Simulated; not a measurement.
KCrO2 (R-3m); U = 2 eV on Cr d.

```
CELL_PARAMETERS angstrom
1.52212 0.87880 5.96407
-1.52212 0.87880 5.96407
0.00000 -1.75760 5.96407
ATOMIC_POSITIONS crystal
K 0.00000 0.00000 0.00000
Cr 0.50000 0.50000 0.50000
O 0.22410 0.22410 0.22410
O 0.77590 0.77590 0.77590
```

The geometry is a structure as deposited in COD, held fixed and not relaxed.

Settings: PBE, 13×13×13 k mesh, Fermi–Dirac smearing of 0.05 eV. LAPW is all-electron LAPW. Site moments are integrated in spheres about the atoms. Start moments (μB): Cr2 3. DFT+U (Dudarev's form): U = 2.0 eV on Cr d.

The self-consistent cycle went as follows.

| iteration | Harris–Foulkes energy less the last (meV) | density residual (eV) | M (μB) | ∫|m| (μB) |
| --- | --- | --- | --- | --- |
| 1 | -5640.166 | 1.3e+01 | 2.9979 | 3.0497 |
| 2 | -4.083 | 1.1e+00 | 3.0000 | 3.2032 |
| 3 | -23.724 | 6.5e-01 | 3.0000 | 3.2074 |
| 4 | 53.535 | 2.9e-02 | 3.0000 | 3.1970 |
| 5 | 31.298 | 2.2e-02 | 3.0000 | 3.1884 |
| 6 | -0.020 | 8.1e-03 | 3.0000 | 3.1525 |
| 7 | 0.154 | 8.7e-04 | 3.0000 | 3.1482 |
| 8 | 0.110 | 5.6e-04 | 3.0000 | 3.1385 |
| 9 | 0.027 | 2.4e-05 | 3.0000 | 3.1351 |
| 10 | 0.002 | 1.7e-06 | 3.0000 | 3.1335 |
| 11 | 0.000 | 1.4e-07 | 3.0000 | 3.1330 |
| 12 | 0.000 | 5.4e-09 | 3.0000 | 3.1329 |

Site moments (μB): K1 0.00, Cr2 2.75, O3 -0.01, O4 -0.01. Cell moment 3.00 μB.

These are results for the start and cell typed. The real compound can order otherwise, in a larger cell, or not at all, since semilocal functionals at zero temperature often overstate magnetism.

Cost: the run behind this (4 atoms in its input) needed 3.6 min on 2 threads of Arm Neoverse V1, with a peak memory of 2.4 GiB. The command was `dft run input.yaml --threads 2 --pin off --max-ram 6144MiB --backend cpu --events-out ev --progress --plain --runs-dir out`. The host was shared, and the program was a development build.
